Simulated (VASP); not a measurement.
NiH, 2 atoms in the cell. The structure is cubic, space group Fm-3m (No. 225). The conventional cell has a = 3.722 Å, b = 3.722 Å, c = 3.722 Å, α = 90.00°, β = 90.00°, γ = 90.00°. Ni (site symmetry m-3m) has 6 H at 1.86 Å as nearest neighbours. H (site symmetry m-3m) has 6 Ni at 1.86 Å as nearest neighbours. The cell comes from a database or a generator and needn't be the stable form of this composition.

```yaml
Program: VASP 6.6.1
Task: relaxation of cell and atoms
Functional: LDA
Potentials_or_basis: VASP PAW LDA potentials, release 64 (Ni, H)
Cutoff: 600 eV
k_mesh: 20 × 20 × 20
Occupations: gaussian, width 0.1 eV
Spin: no spin polarisation
Dipole_correction: no
Further_INCAR_settings: ALGO = Normal; EDIFF = 1e-06; IBRION = 2; EDIFFG = -0.005; NSW = 70; ISIF = 3
```

Potentials or basis: VASP PAW LDA potentials, release 64 (Ni, H).

Run with:

```sh
$ cat potpaw_LDA.64/Ni/POTCAR potpaw_LDA.64/H/POTCAR > POTCAR
$ mpirun -np 1 vasp_std > vasp.out
```

Hardware: 1 thread of Intel(R) Xeon(R) 6975P-C (Granite Rapids), with other jobs on the host.

Problem. Estimate the wall time of this run.

Solution. It took 23 s on 1 thread of Intel(R) Xeon(R) 6975P-C (Granite Rapids), on a shared host, peak memory 0.17 GiB. Counts: scf iterations 27, k points 256, ion steps 3.
